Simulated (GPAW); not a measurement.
ZnCdSe2 in GPAW: the effect of functional

ZnCdSe2:

```xyz
4
Lattice="4.1505 0.0000 0.0000 0.0000 4.1505 0.0000 0.0000 0.0000 5.9620" Properties=species:S:1:pos:R:3 pbc="T T T"
Cd    0.0000    0.0000    0.0000
Se    2.0752    0.0000    1.6331
Se    0.0000    2.0752    4.3289
Zn    2.0752    2.0752    2.9810
```

The cell comes from a database or a generator and needn't be the stable form of this composition.

Alike in all runs:

- Program: GPAW 26.7.0
- Task: band structure
- Cutoff: 600 eV
- Basis: pw
- k mesh: 5 × 5 × 4
- Occupations: fermi-dirac, width 0.05 eV
- Spin: no spin polarisation

**Question.** One run gave: gap on the mesh 1.28 eV; pressure -0.3 GPa; largest force 0.01 eV/Å. Which functional did it use?
A. PBE
B. RPBE
C. LDA
D. revPBE
E. r2SCAN

**Answer.** E.

```tsv
functional	potentials or basis	gap on the mesh (eV)	pressure (GPa)	largest force (eV/Å)
LDA	the program's PAW data sets (release 1.2.1) made for this functional	0.52	-3.5	0.07
PBE	GPAW PAW data sets (gpaw-data 1.2.1)	0.78	1.6	0.06
PBEsol	PAW data sets generated in the run's folder for this functional	0.66	-1.4	0.07
RPBE	the program's PAW data sets (release 1.2.1) made for this functional	0.95	3.7	0.07
revPBE	the program's PAW data sets (release 1.2.1) made for this functional	0.91	3.1	0.06
BLYP	PAW data sets generated in the run's folder for this functional	0.72	4.5	0.02
r2SCAN	GPAW PAW data sets (gpaw-data 1.2.1)	1.28	-0.3	0.01
```

Caveats: the PAW data sets were made with another functional, which shifts forces and pressure a little (some runs).

Wall-clock times with 4 atoms in the input: LDA band structure, 3.7 min; PBE band structure, 3.7 min; revPBE band structure, 3.8 min; PBEsol band structure, 3.8 min; RPBE band structure, 3.9 min; BLYP band structure, 4.6 min; r2SCAN band structure, 10 min. They ran on one thread of Arm Neoverse V1. This isn't a like-for-like benchmark. The hosts were shared with other jobs.
